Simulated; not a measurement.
## Spin-resolved density of states of MnCuO2 (C2/m)

```
CELL_PARAMETERS angstrom
2.76500 -1.44200 0.00000
2.76500 1.44200 0.00000
-1.48671 0.00000 5.70755
ATOMIC_POSITIONS crystal
Mn 0.00000 0.00000 0.00000
Cu 0.50000 0.50000 0.50000
O 0.41600 0.41600 0.14300
O 0.58400 0.58400 0.85700
```

The geometry is a structure from COD that may be a prediction, held fixed and not relaxed.

Functional, mesh and filling: LDA, 11×11×5 k mesh, Fermi–Dirac smearing of 0.05 eV. LAPW is all-electron LAPW. Site moments are integrated in spheres about the atoms. Start moments (μB): Mn1 2.7.

Density of states, smoothed by a Gaussian of 0.15 eV:

```
E − E_F (eV)  majority (states/eV/cell)  minority (states/eV/cell)
       -7.00                       1.24                       1.91
       -6.70                       0.79                       1.56
       -6.40                       0.84                       1.26
       -6.10                       0.91                       0.77
       -5.80                       1.00                       0.82
       -5.50                       1.38                       1.05
       -5.20                       1.54                       0.96
       -4.90                       0.94                       1.52
       -4.60                       0.98                       1.72
       -4.30                       1.13                       1.46
       -4.00                       0.93                       1.26
       -3.70                       0.84                       1.08
       -3.40                       1.29                       1.23
       -3.10                       1.97                       1.57
       -2.80                       4.34                       2.12
       -2.50                       6.87                       4.94
       -2.20                       4.57                       4.44
       -1.90                       2.53                       1.17
       -1.60                       2.34                       1.04
       -1.30                       1.65                       0.14
       -1.00                       0.49                       0.00
       -0.70                       0.44                       0.00
       -0.40                       1.39                       0.08
       -0.10                       0.98                       0.81
        0.20                       0.41                       1.80
        0.50                       0.41                       2.32
        0.80                       1.02                       2.58
        1.10                       0.96                       2.33
        1.40                       0.85                       1.61
        1.70                       0.44                       1.11
        2.00                       0.58                       0.96
        2.30                       0.90                       1.61
        2.60                       0.92                       1.18
        2.90                       0.58                       0.25
        3.20                       0.11                       0.31
        3.50                       0.02                       1.04
        3.80                       0.06                       0.90
        4.10                       0.12                       0.53
        4.40                       0.21                       0.53
```

Task: What spin moment does the cell carry?

Result: 3.58 μB. Site moments (μB): Mn1 3.00, Cu2 0.03, O3 0.08, O4 0.08.

Löwdin populations of d and f shells (filled inner shells left out):

```
 shell    up  down
Mn1 3d  4.23  1.01
Cu2 3d  4.86  4.85
```

Further occupied bands lie below the window, the nearest with its top at -7.3 eV.

The runs typed with the search for lower states off end where their start leads. None of this fixes the real material's magnetic order: only patterns that fit the cell were computed, without spin fluctuations and on one mesh and smearing, with a functional that can overstate moments.

Time and hardware: the run behind this (4 atoms in its input) took 2.6 min on 2 threads of Intel Xeon 6975P-C (Granite Rapids), with a peak memory of 2.1 GiB. The command was `dft run input.yaml --threads 2 --pin off --max-ram 6144MiB --backend cpu --events-out ev --progress --plain --runs-dir out`. The host was shared with other jobs. The program was a development build.
